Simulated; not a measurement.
input.yaml

```yaml
crystal:
  lattice:
    - [3.9554266424, -0.02043958, -0.0114052856]
    - [-0.02043958, 3.9319620046, 0.0009402207]
    - [-0.0114052856, 0.0009402207, 3.9402195949]
  atoms:
    - { symbol: Sr, position: [-0.0027422286, -0.0067222516, 0.0010665581] }
    - { symbol: Te, position: [0.5027422286, 0.5067222516, 0.4989334419] }
basis:
  ecutwfc: 420
kpoints:
  mp_grid: { grid: [10, 10, 10] }
hamiltonian:
  xc: pbe
scf:
  occupations: { method: gaussian, width: 0.05 }
output:
  forces: true
  stress: true
  eigenvalues: true
  write_density: true
  write_potential: true
  elf: true
  volumetric_format: npy
```

Run as
```bash
dft run input.yaml --threads 1 --pin off --max-ram 1331MiB --backend cpu --events-out ev --progress --plain --runs-dir out
```

Theory: DFT PBE, scalar-relativistic, plane waves, PAW.

From the run's log, abridged (final results; tables in files aren't shown):

```
SCF 1 converged in 6 iterations: F = -10527.101989 eV  dr2 = 2.44e-9
SCF converged after 6 iterations
Free energy (F): -10527.101989 eV
Harris-Foulkes:  -10527.101989 eV  (|F-HF|=1.17e-9)
Internal energy: -10527.101989 eV  (E = F + TS)
E sigma→0 (E₀):  -10527.101989 eV
Entropy (-TS):    0.000000 eV ( 0.000 meV/atom)
Fermi energy:    10.315519 eV
--- Per-component energies (eV) ---
  E_band       = -312.124596
  E_kinetic    = 428.753676
  E_local      = -1813.093746  (includes V_loc(G=0)·N_el)
  E_nonlocal   = -107.976197
  E_hartree    = 935.351978
  E_xc         = -299.600461
  E_vxc        = -268.922109  (∫ρ·V_xc dr)
  E_paw        = -7357.566723  (= ΣΔE_a)
  E_vpaw       = -421.591156  (= ΣTr[D̂ρ^β])
  E_aug_tail   = -0.000177  (compensation charges beyond the density's cutoff)
  E_ewald      = -2312.970339
  E_smearing   =  0.000000  (= −TS)
--- Forces (eV/Å), atoms counted from 1 ---
  atom   1  Sr     0.04737614     0.10265524    -0.01471221
  atom   2  Te    -0.04739387    -0.10269583     0.01471873
--- Stress (GPa, compression-positive) ---
        4.419304       0.147317       0.059755
        0.147317       5.050985      -0.009224
        0.059755      -0.009224       4.844736
  P = ⅓ Tr σ = 4.7717 GPa (47.717 kbar)
--- Band table (eV; the first three rows and the last of 504) ---
  k-point 0: bands = ["-25.9658", "-25.9653", "-25.9638", "-25.9629", "-25.9611", "-25.6663", "-7.6088", "-7.6068", "-7.6061", "-1.4021", "9.3258", "9.3762", "9.3880", "10.7595", "10.7913", "12.4510", "14.9374"]
  k-point 1: bands = ["-25.9660", "-25.9653", "-25.9639", "-25.9628", "-25.9607", "-25.6648", "-7.6383", "-7.6056", "-7.6032", "-1.3275", "8.5974", "9.2941", "9.3628", "10.8470", "11.2564", "12.9813", "14.9642"]
  k-point 2: bands = ["-25.9663", "-25.9652", "-25.9643", "-25.9626", "-25.9597", "-25.6610", "-7.7188", "-7.5975", "-7.5954", "-1.1231", "7.4088", "9.2037", "9.2891", "11.0427", "11.9968", "14.0836", "15.0680"]
  k-point 503: bands = ["-25.9684", "-25.9677", "-25.9665", "-25.9553", "-25.9531", "-25.6230", "-7.7875", "-7.7825", "-7.7737", "0.2964", "6.3730", "6.3818", "6.3943", "13.5911", "13.6586", "13.7155", "16.8167"]
```

Self-consistency was reached.

Run time: the PBE single point behind this (2 atoms in its input) took 73 s of wall time on one thread (processor not recorded). The program was a development build.
